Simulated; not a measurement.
# From the elastic tensor of Al at 3 GPa (stress–strain coefficients) to moduli and sound speeds

These are results of an electronic-structure code, DFT PBEsol, scalar-relativistic, plane waves, PAW, not measurements. Cutoff 420 eV, 20×20×20 k-points (Γ-centred), Fermi-Dirac smearing of 0.15 eV. No spin polarisation.

Symmetry: Fm-3m, No. 225, cubic system. The conventional cell has a = 3.971 Å, b = 3.971 Å, c = 3.971 Å, α = 90.00°, β = 90.00°, γ = 90.00°. Around Al (site symmetry m-3m) lie 12 Al at 2.81 Å.

In a metal, frequencies and elastic constants depend on the k mesh and the smearing, soft modes and shear constants most.

Relaxed-ion constants (GPa, on the Cartesian axes of the calculation):
```
130.1  77.5  77.5   0.0   0.0   0.0
 77.5 130.1  77.5   0.0   0.0   0.0
 77.5  77.5 130.1   0.0   0.0   0.0
  0.0   0.0   0.0  45.6   0.0   0.0
  0.0   0.0   0.0   0.0  45.6   0.0
  0.0   0.0   0.0   0.0   0.0  45.6
```

Density 2.862 g/cm³; 1 atom in 15.66 Å³.

The values that follow are for a polycrystal of randomly turned grains, by Hill's mean where one number stands.

With S = C⁻¹: B_V = (C11+C22+C33+2(C12+C13+C23))/9, G_V = (C11+C22+C33−C12−C13−C23+3(C44+C55+C66))/15, 1/B_R = S11+S22+S33+2(S12+S13+S23), 15/G_R = 4(S11+S22+S33−S12−S13−S23)+3(S44+S55+S66); Hill is their mean. Then v_l = √((B+4G/3)/ρ), v_t = √(G/ρ), v_m = [(2/v_t³+1/v_l³)/3]^(−1/3) and Θ = (ħ/k_B)·v_m·(6π²n/V)^(1/3) for n atoms in the volume V; E = 9BG/(3B+G), ν = (3B−2G)/(2(3B+G)) and A^U = 5G_V/G_R + B_V/B_R − 6.

```json
{
  "Bulk modulus, Voigt / Reuss / Hill": "95.0 / 95.0 / 95.0 GPa",
  "Shear modulus, Voigt / Reuss / Hill": "37.9 / 35.3 / 36.6 GPa",
  "Young's modulus": "97 GPa",
  "Poisson ratio": "0.329",
  "Pugh ratio B/G": "2.60",
  "Universal anisotropy index": "0.37",
  "Longitudinal and transverse sound speeds": "7090 and 3576 m/s",
  "Debye temperature from the mean sound speed": "477 K"
}
```

Cost: 1 run of about 0.92 core-minutes, on Intel Xeon Platinum 8175M (Skylake/Cascade Lake) (shared hosts).

Compressed aluminium resists a change of volume much more than a change of shape, as expected of a nearly-free-electron metal. C12 exceeds C44 by far more than the applied pressure alone would give with central pair forces. The excess reflects the volume-dependent energy of the electron gas, which stiffens the bulk modulus but contributes little to shear at constant volume. The high Pugh ratio has the same origin and fits aluminium's known ductility, though it says nothing direct about dislocation motion or fracture.

The cubic stability conditions are met, so the lattice withstands small homogeneous strains at this pressure. C44 is clearly stiffer than the tetragonal shear (C11−C12)/2, making ⟨111⟩ the stiffest direction for uniaxial loading. The sense of this anisotropy is right, but its size is not: aluminium is known to be nearly isotropic, and the modest pressure is unlikely to account for the difference. C44 is probably too large, most likely through incomplete sampling of the strained Fermi surface, which would also raise the transverse sound speed and Debye temperature.
